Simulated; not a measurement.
**Two runs on Pb**

Structure from Materials Project entry mp-20483 (possibly hypothetical), not relaxed further.

First run: DFT, r2SCAN, all-electron LAPW, scalar-relativistic.

Command: `dft run input.yaml --threads 1 --pin off --max-ram 2048MiB --backend cpu --events-out ev --progress --plain --runs-dir out` The run took 12 s on 1 thread of Arm Neoverse V1 (shared host), peak memory 0.33 GiB.

```yaml
crystal:
  lattice:
    - [0.0, 2.4947547435, 2.4947547435]
    - [2.4947547435, 0.0, 2.4947547435]
    - [2.4947547435, 2.4947547435, 0.0]
  atoms:
    - { symbol: Pb, position: [0.0, 0.0, 0.0] }
kpoints:
  mp_grid: { grid: [13, 13, 13] }
  band_path:
    path:
      - [0.0, 0.0, 0.0]
      - [0.5, 0.0, 0.5]
      - [0.625, 0.25, 0.625]
      - [0.375, 0.375, 0.75]
      - [0.0, 0.0, 0.0]
      - [0.5, 0.5, 0.5]
      - [0.5, 0.25, 0.75]
      - [0.5, 0.0, 0.5]
    npoints: 5
scf:
  occupations: { method: fermi_dirac, width: 0.05 }
hamiltonian:
  xc: r2scan
  pseudopotentials: { kind: all_electron, lapw: { basis_error: 0.001 } }
output:
  forces: true
  stress: true
  eigenvalues: true
```

Result: converged; pressure 0.12 GPa; no gap on the k mesh; 9 SCF iterations.

No spin–orbit coupling, which matters for the heavy atoms here.

The input is then changed:

```diff
@@ -20,5 +20,6 @@
     npoints: 5
 scf:
-  occupations: { method: fermi_dirac, width: 0.05 }
+  occupations: { method: methfessel_paxton, width: 0.001 }
+  n_extra_bands: 4
 hamiltonian:
   xc: r2scan
```

Task: What does the second run give?

Result: It converged; energy at zero smearing -0.2 meV/atom from the first run; pressure 0.06 GPa; no gap on the k mesh; 10 SCF iterations.
